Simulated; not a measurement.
All cells below were computed with r2SCAN (plane-wave PAW, no spin polarisation, atoms fixed as given).

Problem. Which of them gave these results: no gap, pressure 0.5 GPa, largest force 0.46 eV/Å, largest positive Bader charge +0.61 e?
A.
AgSbTe2 (500 eV, 9×9×9 mesh on the cell that ran, as a rule the primitive one, fermi-dirac 0.1 eV)
```
Te Ag Sb
1.0
     4.31561    0.00000    0.00000
    -2.15781    3.73743    0.00000
    -2.15781    1.24581    7.04748
Te Ag Sb
2 1 1
Direct
  0.24998 0.75002 0.74994
  0.75002 0.24998 0.25006
  0.50000 0.50000 0.50000
  0.00000 0.00000 0.00000
```
B.
LiZnPS4 (500 eV, 6×6×6 mesh on the cell that ran, as a rule the primitive one, fermi-dirac 0.0447 eV)
```cif
data_structure
_symmetry_space_group_name_H-M 'I-4'
_symmetry_Int_Tables_number 82
_cell_length_a 5.7963
_cell_length_b 5.7963
_cell_length_c 9.0045
_cell_angle_alpha 90.000
_cell_angle_beta 90.000
_cell_angle_gamma 90.000
_cell_volume 302.52
loop_
_atom_site_label
_atom_site_type_symbol
_atom_site_symmetry_multiplicity
_atom_site_Wyckoff_symbol
_atom_site_fract_x
_atom_site_fract_y
_atom_site_fract_z
_atom_site_occupancy
P1 P 2 d 0.50000 0.00000 0.25000 1
Li1 Li 2 b 0.50000 0.50000 0.00000 1
S1 S 8 g 0.71250 0.77720 0.36520 1
Zn1 Zn 2 a 0.00000 0.00000 0.00000 1
```
C.
CsCl (500 eV, 6×6×6 mesh on the cell that ran, as a rule the primitive one, gaussian 0.0647 eV)
```
Cs Cl
1.0
     4.07541    0.00000    0.00000
     0.00000    4.07541    0.00000
     0.00000    0.00000    4.07541
Cs Cl
1 1
Direct
  0.00000 0.00000 0.00000
  0.50000 0.50000 0.50000
```

Solution. A. The others gave LiZnPS4: gap 3.00 eV, -1.3 GPa; CsCl: gap 5.87 eV, 1.0 GPa.

Origins: LiZnPS4, a database entry at a rescaled volume; AgSbTe2, a database entry at a rescaled volume; CsCl, a database entry at a rescaled volume.

Timing: 3 timed runs behind this (inputs of 2 to 7 atoms) took 14 s to 2.2 min of wall time each, on one thread (processor not recorded). The program was a development build.
